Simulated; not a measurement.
Compressing ZrCo₃B₂: a fit and a missing row

ZrCo₃B₂, P6/mmm, a = 4.795 Å, c = 3.022 Å. The structure is a COD entry; whether it is the stable form wasn't checked. The program: PBEsol, PAW, 420 eV, Γ-centred 12×12×12 mesh on 6 atoms, Gaussian smearing 0.10 eV; no spin polarisation. Shape and atoms are relaxed at each volume; pressure is positive in compression.

| V (Å³/atom) | P (GPa) |
| --- | --- |
| 8.826 | 44.56 |
| 9.127 | 30.70 |
| 9.428 | ? |
| 9.729 | 8.70 |
| 10.030 | 0.02 |
| 10.331 | -7.41 |
| 10.632 | -13.76 |
| 11.033 | -20.80 |

Problem. Take V0 = 10.030 Å³/atom, count pressures from its P0 = 0.02 GPa, fit the third-order Birch–Murnaghan form to the other rows, and predict the missing pressure.

Solution. With the Eulerian strain f = ½[(V0/V)^(2/3) − 1] and y = (P − P0)/[3f(1 + 2f)^(5/2)], the form is the line y = B0 + 1.5 B0 (B0′ − 4) f. Rows (f, y): 0.04450, 269.6; 0.03246, 269.2; 0.01026, 268.0; -0.00976, 266.6; -0.01906, 265.6; -0.03078, 264.3. Means f = 0.004603, y = 267.22; Σ(Δf)² = 0.004418, ΣΔfΔy = 0.3051; the slope is their ratio. y = 266.9 + 69.05 f GPa, so B0 = 266.9 GPa and B0′ = 4 + 2 × (69.05)/(3 × 266.9) = 4.17. At V = 9.428, f = 0.02106, y = 268.35 and P = 18.82 GPa. The run gave 18.84 GPa, so the fit is 0.02 GPa too low, within the rms miss on the fitted rows (0.03 GPa).

Wall-clock times with 6 atoms in the input, where recorded: PBEsol fixed-volume relaxation (7 runs), 53 to 86 s each; PBEsol cell relaxation, 2.1 min. They ran on one thread of Arm Neoverse V1. Launch command: `dft run input.yaml --threads 1 --pin off --max-ram 2560MiB --backend cpu --events-out ev --progress --plain --runs-dir out`. This isn't a like-for-like benchmark. The hosts were shared, and the program was a development build.
